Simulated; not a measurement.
Relax this structure to zero stress and force, keeping its symmetry:

```
Mn Ag N
1.0
     3.99376    0.00000    0.00000
     0.00000    3.99376    0.00000
     0.00000    0.00000    3.99376
Mn Ag N
3 1 1
Direct
  0.00000 0.50000 0.50000
  0.50000 0.00000 0.50000
  0.50000 0.50000 0.00000
  0.00000 0.00000 0.00000
  0.50000 0.50000 0.50000
```

Level of theory: DFT PBE+D3(BJ), scalar-relativistic, plane waves, PAW.

Settings: cutoff 420 eV, Γ-centred mesh 10×10×10 on the computed 5-atom cell, Gaussian smearing of 0.10 eV; collinear spin from starting moments 3.18 3.18 3.18 0 0 μB.

Task: What does it relax to?

Result: The volume decreases by 0.41 Å³/atom to 12.33 Å³/atom, and the energy falls by 5.7 meV/atom. The cell ends with a moment of 9.63 μB (only this magnetic start was tried). Final structure:
```
Mn Ag N
1.0
     3.95023    0.00000    0.00000
     0.00000    3.95023    0.00000
     0.00000    0.00000    3.95023
Mn Ag N
3 1 1
Cartesian
  0.0000 1.9751 1.9751
  1.9751 0.0000 1.9751
  1.9751 1.9751 0.0000
  0.0000 0.0000 0.0000
  1.9751 1.9751 1.9751
```

Course of the relaxation (steps run on the plane waves of an earlier cell, and the basis is chosen afresh near the end, so energy and pressure can step there; trial steps that raised the energy were taken back; energies are free energies):

| step | E − E_final (meV/atom) | P (GPa) | V (Å³/atom) |
| --- | --- | --- | --- |
| 1 | 5.7 | -4.31 | 12.74 |
| 2 | 0.5 | -1.63 | 12.48 |
| 3 | -0.5 | 0.01 | 12.33 |
| 4 | 0.0 | -0.03 | 12.33 |

The state reached may not be the lowest one. The program reads another magnetic order as possibly lower. Moments started parallel, and an antiferromagnetic order may lie lower.

Cost: 1 run of about 1.5 core-minutes, on Arm Neoverse V2 (shared hosts).